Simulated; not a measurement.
## Ni₃Ge: symmetry broken, then relaxed

Level of theory: DFT PBEsol, scalar-relativistic, plane waves, PAW. Cutoff 420 eV, Γ-centred 10×10×10 k-points, Gaussian smearing of 0.15 eV. No spin polarisation. A magnetic state may lie lower. Energies are free energies at this smearing, counted from the undisturbed cell; pressure is positive in compression.

The undisturbed cell (relaxed at this level; it needn't be the usual structure):

```
CELL_PARAMETERS angstrom
3.52491 0.00000 0.00000
0.00000 3.52491 0.00000
0.00000 0.00000 3.52491
ATOMIC_POSITIONS crystal
Ni 0.50000 0.00000 0.50000
Ni 0.00000 0.50000 0.50000
Ni 0.50000 0.50000 0.00000
Ge 0.00000 0.00000 0.00000
```

The atoms are displaced (Å, in the unstrained cell):

| atom | ux | uy | uz |
| --- | --- | --- | --- |
| Ni1 | -0.118 | -0.059 | 0.117 |
| Ni2 | -0.029 | 0.056 | 0.002 |
| Ni3 | 0.246 | -0.014 | -0.235 |
| Ge4 | -0.100 | 0.017 | 0.116 |

The cell is strained by (-0.0126, 0.0035, 0.0065, 0.0073, 0.0104, 0.0013) (xx, yy, zz, yz, xz, xy; engineering shear). The atoms are then relaxed in that fixed cell.

Problem. How much of the energy do the atoms recover?

Solution. The disturbance cost 252.5 meV/atom, and 1.8 meV/atom remain in the strained cell. The final space group reads C2/m (tolerance 0.05 Å).

Final structure:

```
CELL_PARAMETERS angstrom
3.48048 0.00231 0.01825
0.00231 3.53708 0.01281
0.01825 0.01281 3.54766
ATOMIC_POSITIONS crystal
Ni 0.49997 0.99993 0.49996
Ni 0.99999 0.50002 0.50007
Ni 0.50006 0.49998 0.99996
Ge 0.99998 0.00007 0.00002
```

The relaxation, step by step (energy from the first step):

| step | ΔE (meV/atom) | largest force component (eV/Å) | pressure (GPa) |
| --- | --- | --- | --- |
| 1 | 0.0 | 3.503 | n/a |
| 2 | -136.7 | 2.086 | n/a |
| 3 | -248.1 | 0.311 | n/a |
| 4 | -250.6 | 0.003 | n/a |
| 5 | -250.6 | 0.003 | n/a |

Frames along the relaxation (Å, eV/Å):

```xyz
4
Lattice="3.480 0.002 0.018 0.002 3.537 0.013 0.018 0.013 3.548" Properties=species:S:1:pos:R:3:forces:R:3 pbc="T T T" step=1
Ni    1.634   -0.052    1.899    0.159    1.067   -1.649
Ni   -0.018    1.831    1.782    1.683   -0.763   -1.896
Ni    1.983    1.755   -0.219   -3.140   -0.278    3.503
Ge   -0.098    0.017    0.116    1.298   -0.026    0.041
4
Lattice="3.480 0.002 0.018 0.002 3.537 0.013 0.018 0.013 3.548" Properties=species:S:1:pos:R:3:forces:R:3 pbc="T T T" step=2
Ni    1.658   -0.032    1.861    0.323    0.661   -1.093
Ni   -0.001    1.813    1.767    0.808   -0.543   -0.800
Ni    1.913    1.757   -0.144   -2.000   -0.112    2.086
Ge   -0.069    0.014    0.096    0.868   -0.006   -0.193
4
Lattice="3.480 0.002 0.018 0.002 3.537 0.013 0.018 0.013 3.548" Properties=species:S:1:pos:R:3:forces:R:3 pbc="T T T" step=3
Ni    1.736    0.000    1.789    0.048    0.101   -0.130
Ni    0.007    1.779    1.785    0.127   -0.069   -0.161
Ni    1.767    1.768   -0.008   -0.305   -0.018    0.311
Ge   -0.010    0.004    0.013    0.130   -0.014   -0.020
4
Lattice="3.480 0.002 0.018 0.002 3.537 0.013 0.018 0.013 3.548" Properties=species:S:1:pos:R:3:forces:R:3 pbc="T T T" step=4
Ni    1.749    0.007    1.783    0.000    0.003    0.001
Ni    0.010    1.775    1.780    0.001   -0.001   -0.003
Ni    1.742    1.770    0.015   -0.003    0.000    0.002
Ge    0.000    0.000    0.000    0.001   -0.002    0.000
4
Lattice="3.480 0.002 0.018 0.002 3.537 0.013 0.018 0.013 3.548" Properties=species:S:1:pos:R:3:forces:R:3 pbc="T T T" step=5
Ni    1.749    0.007    1.783    0.000    0.002    0.001
Ni    0.010    1.775    1.780    0.001   -0.001   -0.003
Ni    1.742    1.770    0.015   -0.003    0.000    0.002
Ge    0.000    0.000    0.000    0.001   -0.002    0.000
```

Cost: 3 runs of about 7.5 core-minutes in all, on Arm Neoverse V2 (shared hosts).